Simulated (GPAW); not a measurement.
ZnS:

```
Zn S
1.0
     0.00000    2.70200    2.70200
     2.70200    0.00000    2.70200
     2.70200    2.70200    0.00000
Zn S
1 1
Direct
  0.75000 0.75000 0.75000
  0.00000 0.00000 0.00000
```

- Program: GPAW 26.7.0
- Task: relaxation of cell and atoms
- Functional: PBEsol
- Dispersion: D3(BJ)
- Potentials or basis: PAW data sets generated in the run's folder for this functional
- Cutoff: 600 eV
- Basis: pw
- k mesh: 9 × 9 × 9
- Occupations: fermi-dirac, width 0.05 eV
- Spin: no spin polarisation

At the start: pressure -4.1 GPa; volume 19.73 Å³/atom.

Q: Where does the relaxation end?

A: Over 4 steps the energy falls by 13.5 meV/atom and the volume is 18.69 Å³/atom (-5.2 %); space group F-43m (No. 216, to 0.05 Å).

Step by step:
| step | energy change (eV) | largest force (eV/Å) | pressure (GPa) | volume (Å³) |
| --- | --- | --- | --- | --- |
| 1 | 0.0000 | 0.0000 | -4.06 | 39.45 |
| 2 | -0.0096 | 0.0000 | -3.34 | 39.03 |
| 3 | -0.0268 | 0.0000 | 0.26 | 37.26 |
| 4 | -0.0269 | 0.0000 | -0.01 | 37.38 |

Final structure:
```
Zn S
1.0
     0.00000    2.65387    2.65387
     2.65387    0.00000    2.65387
     2.65387    2.65387    0.00000
Zn S
1 1
Direct
  0.75000 0.75000 0.75000
  0.00000 0.00000 0.00000
```

Caveat: the real-space grid changes only in steps as the cell moves.

Cost: the PBEsol+D3(BJ) cell relaxation behind this (2 atoms in its input) needed 85 s of wall time on one thread of Intel Xeon Platinum 8375C (Ice Lake). The host was shared with other jobs, which can slow a run.
